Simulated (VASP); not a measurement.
# Ni: how does this run end? (energy difference of two geometries)

Ni, Fm-3m (no. 225), 1 atom in the cell. r2SCAN, energy difference of two geometries; PAW potentials Ni (PBE set).

INCAR:
```
METAGGA = R2SCAN ; ISPIN = 2
MAGMOM = 0 ; LORBIT = 11
ISMEAR = 1 ; SIGMA = 0.1
LWAVE = F ; LCHARG = F
ISIF = 2 ; PREC = Accurate
LASPH = T ; LREAL = F
ALGO = Normal ; EDIFF = 1E-6
NELM = 95 ; GGA_COMPAT = F
ENCUT = 350 ; LMAXMIX = 4
LMIXTAU = T ; KPAR = 8
```

KPOINTS:
```
Automatic mesh
0
Gamma
  18 18 18
  0 0 0
```

POSCAR.step1:
```
Ni
1.0
    0.0000000000      1.7375729330      1.7375729330
    1.7375729330      0.0000000000      1.7375729330
    1.7375729330      1.7375729330      0.0000000000
Ni
1
Direct
    0.0000000000      0.0000000000      0.0000000000
```

POSCAR.step2:
```
Ni
1.0
    0.0000000000      1.7716516424      1.7716516424
    1.7716516424      0.0000000000      1.7716516424
    1.7716516424      1.7716516424      0.0000000000
Ni
1
Direct
    0.0000000000      0.0000000000      0.0000000000
```

Commands (each step's output is kept before the next begins):
```
cat potpaw_PBE.64/Ni/POTCAR > POTCAR
cp POSCAR.step1 POSCAR
mpirun -np 8 vasp_std > vasp.out
cp POSCAR.step2 POSCAR
mpirun -np 8 vasp_std > vasp.out
```

## Answer

The run ends normally, but its results are wrong: energy difference 30.20 in place of 18.43 meV/atom.

Cause: starting moments all zero.

Changes that mend it:
```
(all steps)
- MAGMOM = 0
+ MAGMOM = 1
```

The faulty run was also given a lower NELM, to keep it short.

The working inputs serve as the yardstick here. Their own meshes and cutoffs needn't be converged.

Cost: 3 timed runs behind this took 30 s to 33 min of wall time each, on 8 MPI ranks of Intel Xeon Platinum 8259CL (Skylake/Cascade Lake). Of these: r2SCAN relaxation, 33 min. The hosts were shared, so the times are rough.
